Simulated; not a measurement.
Method: DFT PBEsol, scalar-relativistic, plane waves, PAW.

Plane waves to 420 eV, a k mesh through Γ of 9×9×4 on the computed 4-atom cell and Gaussian smearing (0.02 eV); no spin polarisation.

```xyz
4
Lattice="3.8635 0.0000 0.0000 -1.9317 3.3459 0.0000 0.0000 0.0000 6.3414" Properties=species:S:1:pos:R:3 pbc="T T T"
Al    0.0000    2.2306    0.0004
Al    1.9317    1.1153    3.1712
P     0.0000    2.2306    2.3776
P     1.9317    1.2053    5.5483
```

Task: Is this geometry at equilibrium? Which atom feels the largest force?

Result: It isn't. Atom 4 (P) feels (0.00, -0.80, -0.07) eV/Å, 0.799 eV/Å in size.

Task: Give all forces and the stress.

Result:
```
atom Fx Fy Fz
 Al1  0.000   0.744   0.058
 Al2  0.000   0.050   0.011
  P3  0.000   0.002   0.000
  P4  0.000  -0.796  -0.068
```
Stress (GPa, compression positive):
```
 1.38  0.00  0.00
 0.00 -1.30  0.84
 0.00  0.84 -0.11
```

This wurtzite form isn't the usual stable structure of the compound.

Cost: the PBEsol single point behind this (4 atoms in its input) took 15 s on one thread (processor not recorded). Launch command: `dft run input.yaml --threads 1 --pin off --max-ram 1331MiB --backend cpu --events-out ev --progress --plain --runs-dir out`. The program was a development build.
